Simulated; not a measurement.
# MnSe: equation of state with RPBE+D3(BJ)+U

Crystal: MnSe.

```
Se Mn
1.0
     0.00000    2.91000    2.91000
     2.91000    0.00000    2.91000
     2.91000    2.91000    0.00000
Se Mn
1 1
Direct
  0.75000 0.75000 0.75000
  0.00000 0.00000 0.00000
```

```yaml
Program: an electronic-structure code
Task: equation of state
Functional: RPBE
Dispersion: D3(BJ)
Potentials_or_basis: all-electron LAPW, inner shells corrected to Dirac's equation
Basis_error_allowed: 0.0005 eV/atom
k_mesh: 8 × 8 × 8
Occupations: gaussian, width 0.15 eV
Spin: collinear spin, ferromagnetic start
Starting_moments: "[0.0, 4.0] μB"
Hubbard_terms: Mn d U = 1 eV
```

```json
{
 "Equilibrium volume": "21.42 Å³/atom (rough: see the caveat)",
 "Bulk modulus": "42 GPa (rough)"
}
```

Energy against volume, from the lowest point:
| volume (Å³/atom) | energy (meV/atom) |
| --- | --- |
| 23.164 | 0.00 |
| 23.656 | 10.87 |
| 24.149 | 24.13 |
| 24.642 | 39.66 |
| 25.135 | 57.17 |
| 25.628 | 76.62 |
| 26.121 | 98.04 |

All runs of the series together: 3.5 min on 2 threads of Arm Neoverse V2, on a shared host.

Caveat: the fit is doubtful: noisy points or a state that changes with volume; the minimum lies near or beyond the end of the volumes run; U is the effective U less J, on atomic orbitals that reach past the spheres. The state reached can hang on the start; a lower one may exist.
